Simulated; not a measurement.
# BaSr$_{4}$: do energies and stresses tell the same story?

The calculation used DFT PBE, scalar-relativistic, plane waves, PAW.

Settings: cutoff 420 eV, Γ-centred mesh 9×9×9 on the computed 5-atom cell, Gaussian smearing of 0.10 eV; no spin polarisation.

Relaxed cell: R-3m, a = 4.309 Å, b = 4.309 Å, c = 52.717 Å, α = 90.00°, β = 90.00°, γ = 120.00°, 5 atoms in the primitive cell. Whether it is the stable form of this composition wasn't checked.

Energies at zero smearing and pressures from the stress tensor, at volumes with shape and atoms relaxed:
| V (Å³/atom) | E − E(first) (meV/atom) | P (GPa) |
| --- | --- | --- |
| 49.729 | 0.00 | 1.734 |
| 51.425 | -15.49 | 1.215 |
| 53.120 | -25.80 | 0.759 |
| 54.815 | -31.56 | 0.357 |
| 56.511 | -33.33 | 0.003 |
| 58.206 | -31.57 | -0.309 |
| 59.901 | -26.70 | -0.582 |
| 62.162 | -16.12 | -0.895 |

Task: Check P = −dE/dV between neighbouring volumes, and get the bulk modulus from the pressures alone.

Result: With 1 eV/Å³ = 160.2 GPa:
```
middle V (Å³/atom)  −ΔE/ΔV (GPa) mean P (GPa)
            50.577         1.464         1.475
            52.272         0.975         0.987
            53.968         0.545         0.558
            55.663         0.167         0.180
            57.358        -0.167        -0.153
            59.054        -0.459        -0.445
            61.031        -0.750        -0.738
```

The two differ by 0.014 GPa at most. The mean of two end pressures misses the average over a step by about ΔV² P″/12, up to 0.006 GPa here; with that taken off 0.011 GPa remains. Around V = 56.511 Å³/atom, the two neighbours give B = −V ΔP/ΔV = 56.511 × 0.666 / 3.391 = 11.1 GPa, against B0 = 11.1 GPa from the Birch–Murnaghan fit of the energies.

Wall times with 5 atoms in the input, where recorded: PBE fixed-volume relaxation (7 runs), 83 s to 2.2 min each; PBE cell relaxation, 2.8 min; PBE single point, 3 min. They ran on one thread (processor not recorded). This isn't a like-for-like benchmark. The program was a development build.
